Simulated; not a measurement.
# ZnCd$_{3}$S$_{4}$: course of a relaxation

Method: DFT r2SCAN, scalar-relativistic, plane waves, PAW. Run with 500 eV cutoff, 8×4×4 k-mesh, Gaussian smearing of 0.02 eV, no spin polarisation.

What was changed: 3 of 4 Zn sites taken by Cd, cell and atoms relaxed.

Command:

```bash
dft run input.yaml --threads 1 --pin off --max-ram 2560MiB --backend cpu --events-out ev --progress --plain --runs-dir out
```

Input:

```yaml
crystal:
  lattice:
    - [2.0370051424, 3.5281964019, 0.0]
    - [0.0, 0.0, 6.6358718084]
    - [6.1110154271, -3.5281964019, 0.0]
  atoms:
    - { symbol: Cd, position: [0.5, -0.0006597566, 0.8333333333] }
    - { symbol: Zn, position: [0.0, -0.0006597566, 0.3333333333] }
    - { symbol: Cd, position: [0.5, 0.4993402434, 0.1666666667] }
    - { symbol: Cd, position: [1.0, 0.4993402434, 0.6666666667] }
    - { symbol: S, position: [0.5, 0.3756597566, 0.8333333333] }
    - { symbol: S, position: [0.0, 0.3756597566, 0.3333333333] }
    - { symbol: S, position: [0.5, 0.8756597566, 0.1666666667] }
    - { symbol: S, position: [1.0, 0.8756597566, 0.6666666667] }
basis:
  ecutwfc: 500
kpoints:
  mp_grid: { grid: [8, 4, 4] }
hamiltonian:
  xc: r2scan
scf:
  occupations: { method: gaussian, width: 0.02 }
output:
  forces: true
  stress: true
  eigenvalues: true
relax:
  adjacent_minimum: "off"
  f_tol: 0.015
  max_steps: 60
  cell: { stress_tol: 0.15 }
```

F is the free energy. Steps run on the plane waves of an earlier cell, but the last one, and at times one on the way, on a freshly chosen basis, so a repeated geometry can differ a little in energy.

Steps:

```tsv
step	F − F(1) (eV)	largest force component (eV/Å)	V (Å³/atom)	P (GPa)
1	0.0000	1.210	23.846	0.75
2	-0.2920	0.147	24.118	-0.72
3	-0.3043	0.063	23.820	0.01
4	-0.3051	0.020	23.819	0.02
5	-0.3052	0.009	23.826	0.00
6	-0.3051	0.009	23.826	0.00
```

Relaxed structure:

```cif
data_structure
_symmetry_space_group_name_H-M 'P 1'
_symmetry_Int_Tables_number 1
_cell_length_a 4.0534
_cell_length_b 6.6465
_cell_length_c 7.0749
_cell_angle_alpha 90.111
_cell_angle_beta 90.000
_cell_angle_gamma 90.000
_cell_volume 190.61
loop_
_atom_site_label
_atom_site_type_symbol
_atom_site_fract_x
_atom_site_fract_y
_atom_site_fract_z
_atom_site_occupancy
Cd1 Cd 0.50000 0.99790 0.83569 1
Zn1 Zn 0.00000 0.99873 0.33341 1
Cd2 Cd 0.50000 0.50400 0.17373 1
Cd3 Cd 0.00000 0.49957 0.65893 1
S1 S 0.50000 0.38002 0.83660 1
S2 S 0.00000 0.35074 0.33104 1
S3 S 0.50000 0.88754 0.18403 1
S4 S 0.00000 0.88151 0.64657 1
```

Symmetry: Pm, No. 6, monoclinic system. Conventional cell: a = 6.647 Å, b = 4.053 Å, c = 7.075 Å, α = 90.00°, β = 90.11°, γ = 90.00°. Cd (site symmetry m) has 4 S at 2.54 to 2.57 Å as nearest neighbours. Zn (site symmetry m) has 4 S at 2.34 to 2.40 Å as nearest neighbours. Around Cd (site symmetry m) lie 4 S at 2.52 to 2.55 Å. Around Cd (site symmetry m) lie 4 S at 2.51 to 2.54 Å. Around S (site symmetry m) lie 4 Cd at 2.51 to 2.54 Å. Around S (site symmetry m) lie 1 Zn at 2.34 Å and 3 Cd at 2.52 to 2.53 Å. S (site symmetry m) is surrounded by 2 Zn at 2.40 Å and 2 Cd at 2.55 to 2.57 Å. S (site symmetry m) is surrounded by 1 Zn at 2.35 Å and 3 Cd at 2.54 to 2.55 Å.

The run converged. Time: 4.9 min on 1 thread of Intel(R) Xeon(R) 6975P-C (Granite Rapids) (shared host), peak memory 1.1 GiB.